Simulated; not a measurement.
In₃GaN₄: computed properties

Level of theory: DFT r2SCAN, scalar-relativistic, plane waves, PAW.

Settings: cutoff 500 eV, Γ-centred mesh 6×6×6 on the computed 16-atom cell, Gaussian smearing of 0.01 eV; no spin polarisation.

The structure is relaxed at this level of theory with its symmetry kept. Whether it is the stable form of this composition wasn't checked.

```yaml
crystal:
  lattice:
    - [6.90649, 0.00000, 0.00000]
    - [-3.45324, 5.98120, 0.00000]
    - [0.00000, 0.00000, 5.59013]
  atoms:
    - { symbol: In, position: [0.16956, 0.83044, 0.49800] }
    - { symbol: In, position: [0.66088, 0.83044, 0.49800] }
    - { symbol: In, position: [0.16956, 0.33912, 0.49800] }
    - { symbol: In, position: [0.83044, 0.66088, 0.99800] }
    - { symbol: In, position: [0.33912, 0.16956, 0.99800] }
    - { symbol: In, position: [0.83044, 0.16956, 0.99800] }
    - { symbol: Ga, position: [0.66667, 0.33333, 0.49951] }
    - { symbol: Ga, position: [0.33333, 0.66667, 0.99951] }
    - { symbol: N, position: [0.17704, 0.82296, 0.88649] }
    - { symbol: N, position: [0.64591, 0.82296, 0.88649] }
    - { symbol: N, position: [0.17704, 0.35409, 0.88649] }
    - { symbol: N, position: [0.66667, 0.33333, 0.84703] }
    - { symbol: N, position: [0.33333, 0.66667, 0.34703] }
    - { symbol: N, position: [0.82296, 0.64591, 0.38649] }
    - { symbol: N, position: [0.35409, 0.17704, 0.38649] }
    - { symbol: N, position: [0.82296, 0.17704, 0.38649] }
```

Q: Formation energy from the elements' standard states (uncorrected)?

A: -0.217 eV/atom.

Q: Generalised Kohn–Sham band gap?

A: 0.42 eV, direct at Γ.

Q: Löwdin character of the top 1 eV of the valence band?

A: N 2p 87 %, In 5p 7 %.

Q: Löwdin character of the lowest 1 eV of the conduction band?

A: N 2p 32 %, N 2s 26 %, In 5s 25 %.

Q: Electron masses at the edge by Cartesian direction of the standard setting (m_e; degenerate bands sorted by energy; no spin-orbit coupling)?

A: x: 0.053; y: 0.053; z: 0.054.

Q: Hole masses at the edge by Cartesian direction of the standard setting (m_e; degenerate bands sorted by energy; no spin-orbit coupling)?

A: x: 2.8, 0.056; y: 2.8, 0.056; z: 1.9, 1.9.

Q: Bulk modulus?

A: 152 GPa.

Q: Its pressure derivative?

A: 4.5.

Cost: 11 runs of about 59 core-minutes in all, on Intel Xeon Platinum 8488C (Sapphire Rapids) (shared hosts).